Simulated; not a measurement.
# TiTeSe (P3m1): notebook, part 2 of 2

The steps go on from the part before.

### 4 Band structure, PBEsol+U

Contents of input.yaml:

```yaml
crystal:
  lattice:
    - [3.6851279116, 0.0, 0.0]
    - [-1.8425639558, 3.1914143876, 0.0]
    - [0.0, 0.0, 6.6347506049]
  atoms:
    - { symbol: Te, position: [0.6666666667, 0.3333333333, 0.25166794] }
    - { symbol: Se, position: [0.3333333333, 0.6666666667, 0.76961768] }
    - { symbol: Ti, position: [0.0, 0.0, 0.97871539] }
hamiltonian:
  xc: pbesol
  pseudopotentials: { kind: paw }
  hubbard: { sites: [{ species: Ti, l: d, u_eff: 6.0 }] }
kpoints:
  mp_grid: { grid: [8, 8, 4] }
  band_path:
    path:
      - [[0.0, 0.0, 0.0], [0.5, 0.0, 0.0], [0.3333333333, 0.3333333333, 0.0], [0.0, 0.0, 0.0], [0.0, 0.0, 0.5], [0.5, 0.0, 0.5], [0.3333333333, 0.3333333333, 0.5], [0.0, 0.0, 0.5]]
      - [[0.5, 0.0, 0.5], [0.5, 0.0, 0.0]]
      - [[0.3333333333, 0.3333333333, 0.0], [0.3333333333, 0.3333333333, 0.5]]
    npoints: 14
scf:
  occupations: { method: fermi_dirac, width: 0.05 }
  n_extra_bands: 7
output:
  forces: true
  stress: true
  eigenvalues: true
  fatbands: false
```

The run is started by

```console
> dft run input.yaml --threads 2 --pin off --max-ram 5632MiB --backend cpu --events-out ev --progress --plain --runs-dir out
```

Run time: 15 s. Hardware: 2 threads of Arm Neoverse V1, shared host; peak memory 0.54 GiB.

It converged, with:

```
Free energy             : -14797.0761 eV
Pressure                : 3.1 GPa
Largest force           : 0.613 eV/Å
Band gap on the k mesh  : 0.40 eV, indirect (least direct gap 0.70 eV)
Band gap along the path : 0.40 eV, indirect (least direct gap 0.70 eV)
```

Forces on the atoms (eV/Å):
```
Te   0.000  0.000 -0.040
Se   0.000  0.000 -0.573
Ti   0.000  0.000  0.613
```

Stress tensor (GPa, compression positive):
```
4.07 0.00 0.00
0.00 4.07 0.00
0.00 0.00 1.20
```

Levels at the corners of the path, in eV from the valence-band top:
```
point  band 18  band 19  band 20  band 21  band 22  band 23  band 24  band 25  band 26  band 27
    Γ    -3.34    -3.34    -1.08     0.00     0.00     0.70     0.70     1.27     2.46     2.46
    M    -4.76    -3.45    -3.41    -3.07    -1.81     0.40     1.37     1.49     2.01     2.37
    K    -4.77    -4.36    -3.40    -3.30    -3.01     0.59     1.05     1.55     1.80     1.84
    Γ    -3.34    -3.34    -1.08     0.00     0.00     0.70     0.70     1.27     2.46     2.46
    A    -3.33    -3.33    -3.14    -0.10    -0.10     0.71     0.71     1.57     2.60     2.60
    L    -5.20    -3.50    -3.33    -2.28    -1.65     0.41     1.24     1.71     2.17     2.23
    H    -4.75    -4.64    -3.80    -2.93    -2.93     0.96     1.39     1.55     1.73     2.13
    A    -3.33    -3.33    -3.14    -0.10    -0.10     0.71     0.71     1.57     2.60     2.60
    L    -5.20    -3.50    -3.33    -2.28    -1.65     0.41     1.24     1.71     2.17     2.23
    M    -4.76    -3.45    -3.41    -3.07    -1.81     0.40     1.37     1.49     2.01     2.37
    K    -4.77    -4.36    -3.40    -3.30    -3.01     0.59     1.05     1.55     1.80     1.84
    H    -4.75    -4.64    -3.80    -2.93    -2.93     0.96     1.39     1.55     1.73     2.13
```

Eigenvalues of the final occupation matrices:
```
  site  spin  trace               eigenvalues
site 1     1   1.24  0.09 0.10 0.10 0.48 0.48
```

Caveat: spin-orbit coupling is left out, which moves the levels of the heavy elements; this functional lacks dispersion, which binds the layers, so the pressure and a relaxed spacing across them are unreliable; the PAW data sets come from PBE, with cores solved anew for the run's functional, which leaves a small shift of forces and pressure.

### 5 Band structure, PBEsol+U

Edit input.yaml of step 4 so:

```diff
@@ -12,3 +12,3 @@
   pseudopotentials: { kind: paw }
-  hubbard: { sites: [{ species: Ti, l: d, u_eff: 6.0 }] }
+  hubbard: { sites: [{ species: Ti, l: d, u_eff: 8.0 }] }
 kpoints:
```

The run is started by

```console
> dft run input.yaml --threads 2 --pin off --max-ram 5632MiB --backend cpu --events-out ev --progress --plain --runs-dir out
```

Wall time 15 s (2 threads of Arm Neoverse V1, shared host); peak memory 0.54 GiB.

Results (log left out):

```yaml
Free_energy: -14795.6405 eV
Pressure: 5.3 GPa
Largest_force: 0.896 eV/Å
Band_gap_on_the_k_mesh: 0.36 eV, indirect (least direct gap 1.27 eV)
Band_gap_along_the_path: 0.35 eV, indirect (least direct gap 1.27 eV)
```

Forces in eV/Å, atoms in the order of the input:
```
Te   0.000  0.000  0.043
Se   0.000  0.000 -0.896
Ti   0.000  0.000  0.853
```

Stress tensor (GPa, compression positive):
```
6.59 0.00 0.00
0.00 6.59 0.00
0.00 0.00 2.59
```

Levels at the corners of the path, in eV from the valence-band top:
```tsv
point	band 20	band 21	band 22	band 23	band 24	band 25
Γ	-1.04	0.00	0.00	1.27	1.27	2.05
M	-3.36	-3.12	-1.85	0.89	1.59	1.72
K	-3.40	-3.29	-3.06	0.44	0.98	2.40
Γ	-1.04	0.00	0.00	1.27	1.27	2.05
A	-3.12	-0.10	-0.10	1.33	1.33	2.38
L	-3.36	-2.28	-1.68	1.15	1.34	1.89
H	-3.80	-3.03	-2.99	0.91	1.71	2.44
A	-3.12	-0.10	-0.10	1.33	1.33	2.38
L	-3.36	-2.28	-1.68	1.15	1.34	1.89
M	-3.36	-3.12	-1.85	0.89	1.59	1.72
K	-3.40	-3.29	-3.06	0.44	0.98	2.40
H	-3.80	-3.03	-2.99	0.91	1.71	2.44
```

Eigenvalues of the final occupation matrices:
```csv
site,spin,trace,eigenvalues
site 1,1,1.20,0.06 0.07 0.07 0.50 0.50
```

Caveat: spin-orbit coupling is left out, which moves the levels of the heavy elements; this functional lacks dispersion, which binds the layers, so the pressure and a relaxed spacing across them are unreliable; the PAW data sets come from PBE, with cores solved anew for the run's functional, which leaves a small shift of forces and pressure.

### 6 Overview

| U | gap on the mesh (eV) | pressure (GPa) | largest force (eV/Å) |
| --- | --- | --- | --- |
| Ti d U = 4 eV | none | 0.5 | 0.29 |
| Ti d U = 5 eV | 0.08 | 1.8 | 0.45 |
| Ti d U = 6 eV | 0.40 | 3.1 | 0.61 |
| Ti d U = 8 eV | 0.36 | 5.3 | 0.90 |

Alike in all rows: task band structure; level PBEsol+U; potentials or basis built-in PAW; no spin polarisation; cell as given; k mesh 8 × 8 × 4; cutoff (eV) 420; smearing fermi-dirac 0.05 eV.

On the cell as given the gap runs from zero (PBEsol+U) to 0.40 eV (PBEsol+U).

Caveats: spin-orbit coupling is left out, which moves the levels of the heavy elements; this functional lacks dispersion, which binds the layers, so the pressure and a relaxed spacing across them are unreliable; the PAW data sets come from PBE, with cores solved anew for the run's functional, which leaves a small shift of forces and pressure; U without spin polarisation on a metal has little footing (some runs).

Total energies depend on the potentials used, so only differences within one code and one set of settings carry meaning.
